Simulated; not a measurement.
# WO3 (P6/mmm): band structure with BLYP

Aim: the band structure of WO3 with BLYP.

All numbers are computed with an electronic-structure code; they aren't measurements. Logs are shortened: lines on timing, memory, paths and dates and some standing lists are left out, and cuts for length are marked.

## Step 1: Starting point

The structure is hexagonal, space group P6/mmm (No. 191). The conventional cell has a = 7.298 Å, b = 7.298 Å, c = 3.899 Å, α = 90.00°, β = 90.00°, γ = 120.00°. W (site symmetry mmm) has 6 O at 1.89 to 1.95 Å as nearest neighbours. Around O (site symmetry mm2) lie 2 W at 1.89 Å. Around O (site symmetry mmm) lie 2 W at 1.95 Å.

## Step 2: Band structure, BLYP

Input file input.yaml:

```yaml
crystal:
  lattice:
    - [7.298, 0.0, 0.0]
    - [-3.649, 6.3202533968, 0.0]
    - [0.0, 0.0, 3.899]
  atoms:
    - { symbol: W, position: [0.0, 0.5, 0.0] }
    - { symbol: W, position: [0.5, 0.5, 0.0] }
    - { symbol: W, position: [0.5, 0.0, 0.0] }
    - { symbol: O, position: [0.424, 0.212, 0.0] }
    - { symbol: O, position: [0.212, 0.788, 0.0] }
    - { symbol: O, position: [0.788, 0.576, 0.0] }
    - { symbol: O, position: [0.576, 0.788, 0.0] }
    - { symbol: O, position: [0.788, 0.212, 0.0] }
    - { symbol: O, position: [0.212, 0.424, 0.0] }
    - { symbol: O, position: [0.0, 0.5, 0.5] }
    - { symbol: O, position: [0.5, 0.5, 0.5] }
    - { symbol: O, position: [0.5, 0.0, 0.5] }
hamiltonian:
  xc: blyp
  pseudopotentials: { kind: paw }
kpoints:
  mp_grid: { grid: [4, 4, 7] }
  band_path:
    path:
      - [[0.0, 0.0, 0.0], [0.5, 0.0, 0.0], [0.3333333333, 0.3333333333, 0.0], [0.0, 0.0, 0.0], [0.0, 0.0, 0.5], [0.5, 0.0, 0.5], [0.3333333333, 0.3333333333, 0.5], [0.0, 0.0, 0.5]]
      - [[0.5, 0.0, 0.5], [0.5, 0.0, 0.0]]
      - [[0.3333333333, 0.3333333333, 0.0], [0.3333333333, 0.3333333333, 0.5]]
    npoints: 10
scf:
  occupations: { method: fermi_dirac, width: 0.05 }
  n_extra_bands: 30
output:
  forces: true
  stress: true
  eigenvalues: true
  fatbands: false
```

Potentials or basis: built-in PAW.

Launch:

```sh
$ dft run input.yaml --threads 4 --pin off --max-ram 11264MiB --backend cpu --events-out ev --progress --plain --runs-dir out
```

What it wrote:

```text
Warning: RAYON_NUM_THREADS=4 ignored (pool sized by the plan → 4); use --threads N
scf.n_extra_bands = 30 over 48 filled bands (N_el = 96.0): the run solves 78 bands
Engine: dft, x86_64-unknown-linux-gnu
Pseudopotentials: kind: paw
Pseudopotential: W, paw, valence charge 14, recommended cutoff 420 eV (normal), W.paw
Pseudopotential: O, paw, valence charge 6, recommended cutoff 420 eV (normal), O.paw
Functional definition: BLYP
  parameter beta = 0.0042
  parameter a = 0.04918
  parameter b = 0.132
  parameter c = 0.2533
  parameter d = 0.349
  exchange = b88_x(beta = beta)
  correlation = lyp_c(a = a, b = b, c = c, d = d)
Crystal: 12 atoms, lattice volume = 179.842 Å³
Basis set: ecut = 420 eV, 3493 PW (Γ), exchange–correlation on 100×100×54 points (8 copies of the dense FFT grid, shifted against one another)
Bands: 78, of which v1, the nominal top of the filled ones, is band 48 counted from 1 (47 counted from 0)
Symmetry: 24 space group operations
Space group: P6/mmm (ITA 191), of the structure as read, at distance tolerance 5.6e-5 Å
k-points: 16 of 112
Non-local potential: W, projectors of the file, l = 0: 3, l = 1: 2, l = 2: 2, l = 3: 1
Non-local potential: O, projectors of the file, l = 0: 2, l = 1: 2, l = 2: 1
PAW form: soft (Blöchl's): semilocal exchange-correlation on the pseudo side does not see the compensation charge
PAW frozen core: W, regenerated for the run's functional, and the local potential with it (the file was generated under x = pbe(κ = 0.804, μ = 0.2195149727645171), c = pbe(β = 0.06672455060314922))
PAW frozen core: O, regenerated for the run's functional, and the local potential with it (the file was generated under x = pbe(κ = 0.804, μ = 0.2195149727645171), c = pbe(β = 0.06672455060314922))
PAW one-centre angular grid: W, 590 points (default); XC on 64 Gauss nodes
PAW one-centre angular grid: O, 110 points (default); XC on 64 Gauss nodes
Initial density: superposition of atomic densities (neutral atoms: chi_scale 0, normalization atom), corrected by the library's trained network
Initial wavefunctions: pseudopotential atomic-orbital guess
Functional: x = b88, c = lyp
SCF iter   1: F=—  HF=-36356.057182 eV  |F-HF|=—  |Δ(HF+E_count)|=         —  Δρ=1.95e-2  dr2=5.34e-1  ethr=1.77e-3  ⟨swp⟩=6.0  Hψ=5454  notcnv=0  defer=97
preconditioner: auto → Resta (q_TF=auto, 2.457 Å⁻¹)  ε∞=3.1  [insulator: Δε(μ)=0.972 eV  Ē_g=16.151 eV  σ=0.050 eV  W_gap=1.00  n_scr=44 (ndim 8)  ℏωp=23.5 eV  f_vac=0.258  D(μ)=0.00/eV (n_scr^D=0)  ε∞_Penn≈3.1  vacuum switching on, ρ_ref=1.9e-2 e/Å³]
SCF iter   2: F=—  HF=-36355.973817 eV  |F-HF|=—  |Δ(HF+E_count)|=   8.34e-2  Δρ=9.26e-3  dr2=1.69e-1  ethr=5.56e-4  ⟨swp⟩=2.0  Hψ=1943  notcnv=0  defer=336
SCF iter   3: F=—  HF=-36355.940842 eV  |F-HF|=—  |Δ(HF+E_count)|=   3.30e-2  Δρ=1.68e-3  dr2=2.45e-3  ethr=1.76e-4  ⟨swp⟩=2.0  Hψ=1488  notcnv=0  defer=336
SCF iter   4: F=—  HF=-36355.940740 eV  |F-HF|=—  |Δ(HF+E_count)|=   1.02e-4  Δρ=5.35e-4  dr2=4.81e-4  ethr=2.55e-6  ⟨swp⟩=2.0  Hψ=1632  notcnv=0  defer=336
SCF iter   5: F=—  HF=-36355.940692 eV  |F-HF|=—  |Δ(HF+E_count)|=   4.81e-5  Δρ=2.31e-4  dr2=9.47e-5  ethr=5.01e-7  ⟨swp⟩=2.0  Hψ=1420  notcnv=0  defer=336
SCF iter   6: F=—  HF=-36355.941447 eV  |F-HF|=—  |Δ(HF+E_count)|=   7.55e-4  Δρ=5.44e-5  dr2=7.58e-6  ethr=9.87e-8  ⟨swp⟩=2.0  Hψ=1286  notcnv=0  defer=336
SCF iter   7: F=—  HF=-36355.941446 eV  |F-HF|=—  |Δ(HF+E_count)|=   1.05e-6  Δρ=1.02e-5  dr2=2.30e-7  ethr=7.89e-9  ⟨swp⟩=2.1  Hψ=1273  notcnv=0  defer=336
SCF iter   8: F=-36355.941446 eV  HF=-36355.941446 eV  |F-HF|=8.15e-10  |Δ(HF+E_count)|=   3.15e-8  Δρ=1.27e-6  dr2=2.62e-9  ethr=1.04e-10  ⟨swp⟩=13.1  Hψ=6871  notcnv=0
SCF 1 converged in 8 iterations: F = -36355.941446 eV  dr2 = 2.62e-9
NSCF: frozen V_eff on 93 k-points
SCF converged after 8 iterations
Free energy (F): -36355.941446 eV
Harris-Foulkes:  -36355.941446 eV  (|F-HF|=8.15e-10)
Internal energy: -36355.941339 eV  (E = F + TS)
E sigma→0 (E₀):  -36355.941392 eV
Entropy (-TS):   -0.000107 eV (-0.009 meV/atom)
Fermi energy:    5.595226 eV
--- Per-component energies (eV) ---
  E_band       = -1131.868449
  E_kinetic    = 2913.469272
  E_local      = -10064.158317  (includes V_loc(G=0)·N_el)
  E_nonlocal   = 429.420657
  E_hartree    = 3906.762374
  E_xc         = -1439.866025
  E_vxc        = -1528.121920  (∫ρ·V_xc dr)
  E_paw        = -27216.780467  (= ΣΔE_a)
  E_vpaw       = -696.026994  (= ΣTr[D̂ρ^β])
  E_aug_tail   = 0.022584  (compensation charges beyond the density's cutoff)
  E_ewald      = -4885.406227
  E_core_change = 0.594810  (= ΣΔE_core)
  E_smearing   = -0.000107  (= −TS)
  E_closure    = -0.000000  (closes the sum)
  Σ components = -36355.941446   (vs F -36355.941446, Δ=0.00e0)
--- Forces (eV/Å), atoms counted from 1 ---
  atom   1  W      0.00000000     0.00000000     0.00000000
  atom   2  W      0.00000000     0.00000000     0.00000000
  atom   3  W      0.00000000    -0.00000000     0.00000000
  atom   4  O     -0.21737402    -0.12550095     0.00000000
  atom   5  O     -0.21737402     0.12550095     0.00000000
  atom   6  O      0.00000000     0.25100190     0.00000000
  atom   7  O      0.21737402     0.12550095     0.00000000
  atom   8  O      0.21737402    -0.12550095     0.00000000
  atom   9  O      0.00000000    -0.25100190     0.00000000
  atom  10  O      0.00000000    -0.00000000     0.00000000
  atom  11  O     -0.00000000     0.00000000     0.00000000
  atom  12  O     -0.00000000    -0.00000000     0.00000000
  max |Σ_I F_I| component: 1.39e-16 eV/Å
--- Stress (GPa, compression-positive) ---
       13.969977       0.000000       0.000000
        0.000000      13.969977       0.000000
        0.000000       0.000000      -4.552101
  P = ⅓ Tr σ = 7.7960 GPa (77.960 kbar)
--- Band table (eV; the first three rows and the last of 16) ---
  k-point 0: bands = ["-69.6528", "-69.6512", "-69.6512", "-33.9603", "-33.9402", "-33.9402", "-33.8611", "-33.8262", "-33.8262", "-33.7617", "-33.7536", "-33.7536", "-13.2756", "-12.7663", "-12.7663", "-12.0445", "-12.0445", "-12.0290", "-11.2858", "-11.2040", "-11.2040", "-1.9071", "-1.7023", "-1.7023", "-0.5214", "1.3612", "1.5670", "1.5670", "2.0248", "2.3548", "2.4685", "2.4762", "2.4762", "2.7026", "2.7026", "2.7922", "2.7922", "3.6316", "3.6316", "3.7701", "3.9295", "3.9295", "4.0147", "4.0147", "4.1720", "4.3304", "4.3680", "4.3680", "5.9081", "6.0159", "6.0159", "7.7010", "7.7010", "9.3185", "9.4227", "9.4227", "9.6083", "11.1338", "11.1338", "11.1517", "12.0116", "13.3378", "13.3378", "15.3524", "16.0347", "16.0347", "16.3110", "17.4201", "17.4201", "17.4951", "19.3801", "19.6252", "20.2695", "21.2416", "21.5809", "21.9071", "21.9071", "22.0177"]
  k-point 1: bands = ["-69.6528", "-69.6512", "-69.6512", "-33.9598", "-33.9397", "-33.9397", "-33.8607", "-33.8258", "-33.8258", "-33.7714", "-33.7633", "-33.7633", "-13.2396", "-12.7473", "-12.7473", "-11.8638", "-11.8601", "-11.8601", "-11.2803", "-11.1989", "-11.1989", "-1.9053", "-1.7007", "-1.7007", "-0.5082", "0.8594", "1.1249", "1.1249", "1.5081", "1.9732", "1.9732", "2.3453", "2.4781", "2.4781", "2.6793", "2.7210", "2.7210", "3.5457", "3.7128", "3.7184", "3.7184", "3.7683", "3.7683", "3.9638", "3.9638", "4.1192", "4.1355", "4.1355", "6.7432", "6.8228", "6.8228", "7.7078", "7.7078", "9.4635", "9.5630", "9.5630", "9.8594", "11.9019", "11.9346", "11.9346", "12.3690", "13.6995", "13.6995", "15.3068", "16.1807", "16.1807", "16.4260", "17.4973", "17.5803", "17.5803", "18.1588", "19.2266", "21.2541", "21.5282", "21.7088", "21.7641", "21.7641", "21.7866"]
  k-point 2: bands = ["-69.6527", "-69.6511", "-69.6511", "-33.9586", "-33.9386", "-33.9386", "-33.8597", "-33.8247", "-33.8247", "-33.7933", "-33.7850", "-33.7850", "-13.1776", "-12.7198", "-12.7198", "-11.4286", "-11.3834", "-11.3834", "-11.2679", "-11.1874", "-11.1874", "-1.9015", "-1.7012", "-1.7012", "-0.4797", "0.0888", "0.1795", "0.2722", "0.2722", "0.4775", "0.4775", "2.2981", "2.4292", "2.4292", "2.7331", "2.7331", "2.8166", "2.9438", "3.0001", "3.0623", "3.0623", "3.5547", "3.5547", "3.9530", "3.9530", "4.7493", "4.8198", "4.8198", "7.7195", "7.7195", "8.0104", "8.0690", "8.0690", "9.8997", "9.9830", "9.9830", "10.0120", "12.5763", "12.5763", "12.8093", "13.7910", "15.1215", "15.2472", "15.2472", "16.5946", "16.5946", "16.7679", "16.9663", "17.5019", "17.8894", "17.8894", "18.7602", "20.0987", "20.2399", "20.2399", "21.2497", "21.4487", "21.4487"]
  k-point 15: bands = ["-69.6522", "-69.6516", "-69.6511", "-33.9306", "-33.9263", "-33.8934", "-33.8925", "-33.8602", "-33.8382", "-33.8080", "-33.8051", "-33.8023", "-12.8056", "-12.5710", "-12.0892", "-12.0853", "-11.4924", "-11.4814", "-10.9804", "-10.9546", "-10.9286", "-1.2926", "-1.2513", "-1.0651", "-1.0162", "-0.8417", "0.0980", "0.1059", "0.2321", "0.3705", "0.4098", "0.7308", "0.7630", "0.9970", "1.4823", "1.6749", "1.9854", "2.1210", "2.2650", "3.7493", "3.7928", "4.0154", "4.0992", "4.3138", "4.6751", "4.6911", "5.0636", "5.0706", "7.8443", "8.8392", "9.0202", "9.0839", "9.5040", "9.5143", "9.5887", "10.1086", "10.1429", "13.2777", "13.8204", "14.4515", "15.1389", "15.3801", "15.6492", "16.1197", "16.1572", "16.3955", "16.5163", "16.6024", "16.8949", "17.6814", "17.9333", "19.2040", "19.2231", "19.9689", "20.0055", "20.2423", "21.0049", "21.2034"]
```

It took 16 s on 4 threads of Intel Xeon Platinum 8175M at 2.50GHz (Skylake/Cascade Lake), shared host; peak memory 0.98 GiB.

Results:

| Item | Value |
| --- | --- |
| Free energy | -36355.9414 eV |
| Pressure | 7.8 GPa |
| Largest force | 0.251 eV/Å |
| Band gap on the k mesh | 0.71 eV, indirect (least direct gap 1.54 eV) |
| Band gap along the path | 0.67 eV, indirect (least direct gap 1.54 eV) |

Forces on the atoms (eV/Å):
```
W    0.000  0.000  0.000
W    0.000  0.000  0.000
W    0.000  0.000  0.000
O   -0.217 -0.126  0.000
O   -0.217  0.126  0.000
O    0.000  0.251  0.000
O    0.217  0.126  0.000
O    0.217 -0.126  0.000
O    0.000 -0.251  0.000
O    0.000  0.000  0.000
O    0.000  0.000  0.000
O    0.000  0.000  0.000
```

Levels at the corners of the path, in eV from the valence-band top:
| point | band 45 | band 46 | band 47 | band 48 | band 49 | band 50 | band 51 | band 52 |
| --- | --- | --- | --- | --- | --- | --- | --- | --- |
| Γ | -1.07 | -0.91 | -0.87 | -0.87 | 0.67 | 0.78 | 0.78 | 2.46 |
| M | -1.15 | -0.89 | -0.86 | -0.81 | 0.74 | 2.59 | 2.66 | 2.67 |
| K | -1.28 | -1.06 | -1.06 | -0.67 | 1.79 | 1.79 | 1.98 | 2.49 |
| Γ | -1.07 | -0.91 | -0.87 | -0.87 | 0.67 | 0.78 | 0.78 | 2.46 |
| A | -1.28 | -0.08 | 0.00 | 0.00 | 2.49 | 2.49 | 3.77 | 3.81 |
| L | -0.57 | -0.53 | -0.43 | -0.03 | 2.71 | 3.57 | 3.80 | 4.19 |
| H | -0.81 | -0.30 | -0.21 | -0.21 | 2.55 | 4.00 | 4.00 | 4.04 |
| A | -1.28 | -0.08 | 0.00 | 0.00 | 2.49 | 2.49 | 3.77 | 3.81 |
| L | -0.57 | -0.53 | -0.43 | -0.03 | 2.71 | 3.57 | 3.80 | 4.19 |
| M | -1.15 | -0.89 | -0.86 | -0.81 | 0.74 | 2.59 | 2.66 | 2.67 |
| K | -1.28 | -1.06 | -1.06 | -0.67 | 1.79 | 1.79 | 1.98 | 2.49 |
| H | -0.81 | -0.30 | -0.21 | -0.21 | 2.55 | 4.00 | 4.00 | 4.04 |

Caveat: the pressure holds a Pulay correction of +0.7 GPa for the finite cutoff; spin-orbit coupling is left out, which moves the levels of the heavy elements; the PAW data sets come from PBE, with cores solved anew for the run's functional, which leaves a small shift of forces and pressure.
